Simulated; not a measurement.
## KLiB₂H₈: Field gradients at the nuclei

The cell is a computed structure from the Materials Project (it need not be an observed phase), taken as it stands.

```cif
data_KLiB2H8
_symmetry_space_group_name_H-M 'Pnma'
_symmetry_Int_Tables_number 62
_cell_length_a 7.8974
_cell_length_b 4.4054
_cell_length_c 14.0926
_cell_angle_alpha 90.000
_cell_angle_beta 90.000
_cell_angle_gamma 90.000
loop_
_atom_site_label
_atom_site_type_symbol
_atom_site_symmetry_multiplicity
_atom_site_Wyckoff_symbol
_atom_site_fract_x
_atom_site_fract_y
_atom_site_fract_z
K K 4 c 0.3402 0.2500 0.1292
Li Li 4 c 0.1883 0.2500 0.8624
B9 B 4 c 0.2460 0.2500 0.4531
B13 B 4 c 0.9294 0.2500 0.7624
H17 H 8 d 0.3344 0.4739 0.4696
H25 H 4 c 0.1974 0.2500 0.3708
H29 H 4 c 0.1228 0.2500 0.5066
H33 H 8 d 0.9901 0.4803 0.7977
H41 H 4 c 0.7766 0.2500 0.7766
H45 H 4 c 0.9550 0.2500 0.6763
```

One atom of each set is listed.

Level of theory: DFT, PBE, plane waves and PAW, scalar-relativistic, 420 eV cutoff, Γ-centred 4×6×2 k-points, Fermi–Dirac smearing 0.02 eV.

C_Q = eQV_zz/h, which is 24.18 MHz for Q = 1 b and V_zz = 10²¹ V/m²; η = (V_xx − V_yy)/V_zz.

41K: I = 3/2, Q = 73.40 mb; Li-7: I = 3/2, Q = -40.10 mb; ¹¹B: I = 3/2, Q = 40.59 mb; ²H: I = 1, Q = 2.858 mb. Quadrupole moments are those of Pyykkö's year-2017 table.

| site | atoms | first shell | V_xx, V_yy, V_zz (10²¹ V/m²) | η | C_Q (MHz) |
| --- | --- | --- | --- | --- | --- |
| K | 4 | 14 H at 2.73–3.05 Å | 0.027, 0.27, -0.30 | 0.82 | -0.530 |
| Li | 4 | 8 H at 1.95–2.38 Å | -0.013, -0.020, 0.033 | 0.21 | -0.032 |
| B9 | 4 | 4 H at 1.22–1.23 Å | 0.000, 0.15, -0.15 | 1.00 | -0.145 |
| B13 | 4 | 4 H at 1.22–1.23 Å | 0.047, 0.098, -0.14 | 0.35 | -0.141 |
| H17 | 8 | 1 B at 1.23 Å; also 1 Li at 1.95 Å | -0.77, -0.96, 1.73 | 0.11 | 0.120 |
| H25 | 4 | 1 B at 1.22 Å | -0.88, -0.91, 1.79 | 0.01 | 0.124 |
| H29 | 4 | 1 B at 1.23 Å | -0.87, -0.88, 1.75 | 0.00 | 0.121 |
| H33 | 8 | 1 B at 1.23 Å; also 1 Li at 2.08 Å | -0.79, -0.92, 1.71 | 0.07 | 0.118 |
| H41 | 4 | 1 B at 1.22 Å; also 1 Li at 2.08 Å | -0.84, -0.93, 1.77 | 0.05 | 0.122 |
| H45 | 4 | 1 B at 1.23 Å | -0.81, -0.91, 1.72 | 0.06 | 0.119 |

At H17, H25, H29, H33, H41 and H45 V_zz points along its bond to B (within 3°) in each case.

The lattice is static: at room temperature BH₄ may turn and average the couplings of its hydrogen. Where η is near 1 the sign of V_zz means little.

Hardware: 1 thread of AMD EPYC 9R14 (Zen 4) (x86_64; 16 cores open to the job, memory cap 2.5 GiB, no GPU), a shared host with a load of 0.5 a core. Wall time 64 s, CPU time 64 s, peak memory 1.3 GiB.
